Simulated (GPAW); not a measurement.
ZrS:

```
Zr S
1.0
     0.00000    2.62500    2.62500
     2.62500    0.00000    2.62500
     2.62500    2.62500    0.00000
Zr S
1 1
Direct
  0.00000 0.00000 0.00000
  0.50000 0.50000 0.50000
```

```yaml
Program: GPAW 26.7.0
Task: relaxation of cell and atoms
Functional: LDA
Potentials_or_basis: the program's PAW data sets (release 1.2.1) made for this functional
Cutoff: 600 eV
Basis: pw
k_mesh: 9 × 9 × 9
Occupations: fermi-dirac, width 0.05 eV
Spin: no spin polarisation
```

At the start: pressure -9.8 GPa; volume 18.09 Å³/atom.

Task: How do energy, volume and symmetry change on relaxing?

Result: Over 4 steps the energy falls by 41.1 meV/atom and the volume is 16.81 Å³/atom (-7.1 %); space group Fm-3m (No. 225, to 0.05 Å).

Step by step:
| step | energy change (eV) | largest force (eV/Å) | pressure (GPa) | volume (Å³) |
| --- | --- | --- | --- | --- |
| 1 | 0.0000 | 0.0000 | -9.81 | 36.18 |
| 2 | -0.0441 | 0.0000 | -7.00 | 35.33 |
| 3 | -0.0816 | 0.0000 | 0.77 | 33.45 |
| 4 | -0.0821 | 0.0000 | -0.05 | 33.62 |

Final structure:
```
CELL_PARAMETERS angstrom
0.00000 2.56178 2.56178
2.56178 0.00000 2.56178
2.56178 2.56178 0.00000
ATOMIC_POSITIONS crystal
Zr 0.00000 0.00000 0.00000
S 0.50000 0.50000 0.50000
```

Caveat: the real-space grid changes only in steps as the cell moves.

The LDA cell relaxation behind this (2 atoms in its input) took 50 s of wall time on one thread of Intel Xeon 6975P-C (Granite Rapids). The host was shared, so the time is rough.
